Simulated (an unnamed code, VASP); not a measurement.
**One calculation of NbSi2, two programs**

INCAR

```
SYSTEM = NbSi2
ALGO     = Normal         ! electronic algorithm
EDIFF    = 1E-6           ! SCF threshold, eV
EDIFFG   = -0.005         ! ionic threshold
ENCUT    = 600            ! plane-wave cutoff, eV
GGA      = PS             ! functional
IBRION   = 2              ! ionic algorithm
ISIF     = 3              ! what is computed and relaxed
ISMEAR   = 0              ! smearing method
LASPH    = .TRUE.         ! aspherical terms in the spheres
LCHARG   = .FALSE.        ! write CHGCAR
LREAL    = .FALSE.        ! projectors in reciprocal space
LWAVE    = .FALSE.        ! write WAVECAR
NELM     = 100            ! most SCF steps
NSW      = 100            ! ionic steps
PREC     = Accurate       ! precision mode
SIGMA    = 0.1            ! smearing width, eV
```

Contents of KPOINTS:

```
k-points
0
G
  9 9 6
  0 0 0
```

POSCAR

```
NbSi2
1.0
    4.8190000000      0.0000000000      0.0000000000
   -2.4095000000      4.1733764208      0.0000000000
    0.0000000000      0.0000000000      6.5920000000
Nb Si
3 6
Direct
    0.5000000000      0.0000000000      0.5000000000
    0.5000000000      0.5000000000      0.8333333333
    0.0000000000      0.5000000000      0.1666666667
    0.1599000000      0.3198000000      0.5000000000
    0.8401000000      0.1599000000      0.8333333333
    0.6802000000      0.8401000000      0.1666666667
    0.8401000000      0.6802000000      0.5000000000
    0.1599000000      0.8401000000      0.8333333333
    0.3198000000      0.1599000000      0.1666666667
```

Input for the unnamed code:

```yaml
crystal:
  lattice:
    - [4.819, 0.0, 0.0]
    - [-2.4095, 4.1733764208, 0.0]
    - [0.0, 0.0, 6.592]
  atoms:
    - { symbol: Nb, position: [0.5, 0.0, 0.5] }
    - { symbol: Nb, position: [0.5, 0.5, 0.8333333333] }
    - { symbol: Nb, position: [0.0, 0.5, 0.1666666667] }
    - { symbol: Si, position: [0.1599, 0.3198, 0.5] }
    - { symbol: Si, position: [0.8401, 0.1599, 0.8333333333] }
    - { symbol: Si, position: [0.6802, 0.8401, 0.1666666667] }
    - { symbol: Si, position: [0.8401, 0.6802, 0.5] }
    - { symbol: Si, position: [0.1599, 0.8401, 0.8333333333] }
    - { symbol: Si, position: [0.3198, 0.1599, 0.1666666667] }
basis:
  ecutwfc: 420
kpoints:
  mp_grid: { grid: [9, 9, 6] }
hamiltonian:
  xc: pbesol
scf:
  occupations: { method: gaussian, width: 0.1 }
output:
  forces: true
  stress: true
  eigenvalues: true
relax:
  adjacent_minimum: "off"
  f_tol: 0.005
  max_steps: 80
  cell: { stress_tol: 0.05 }
```

Alike in both runs: task relaxation of cell and atoms; functional PBEsol; k mesh 9 × 9 × 6; occupations gaussian, width 0.1 eV; no spin polarisation.

```csv
,VASP,unnamed code
version,VASP 6.6.1,unnamed code
potentials or method,"VASP PAW PBE potentials, release 64 (Nb_sv, Si)","scalar-relativistic, plane waves, PAW"
plane-wave cutoff (eV),600,420
valence electrons in the cell,63,63
```

|  | VASP | unnamed code | unnamed code less VASP |
| --- | --- | --- | --- |
| gap on the k mesh at the Fermi level, each at its own relaxed structure (eV) | none | none | - |
| relaxed volume (Å³/atom) | 14.38 | 14.38 | +0.003 |
| relaxed cell length with the largest relative difference (Å) | 4.768 | 4.769 | +0.0008 |
| energy change over the relaxation (meV/atom) | -5 | -5 | +0.1 |

A gap of «none» marks a metal or a gap that the smearing closes.

Caveats: the PAW data sets were made with another functional, which shifts forces and pressure a little (VASP).

How long it took:

- unnamed code: 37 s of wall time on 4 threads (processor not recorded), started by `dft run input.yaml --threads 4 --pin off --max-ram 10240MiB --backend cpu --events-out ev --progress --plain --runs-dir out`.

Each run was timed once on a host shared with other jobs, which can slow it. The unnamed code's time covers its whole relaxation, of 6 steps. The unnamed code was a development build. These times show the scale of the cost.
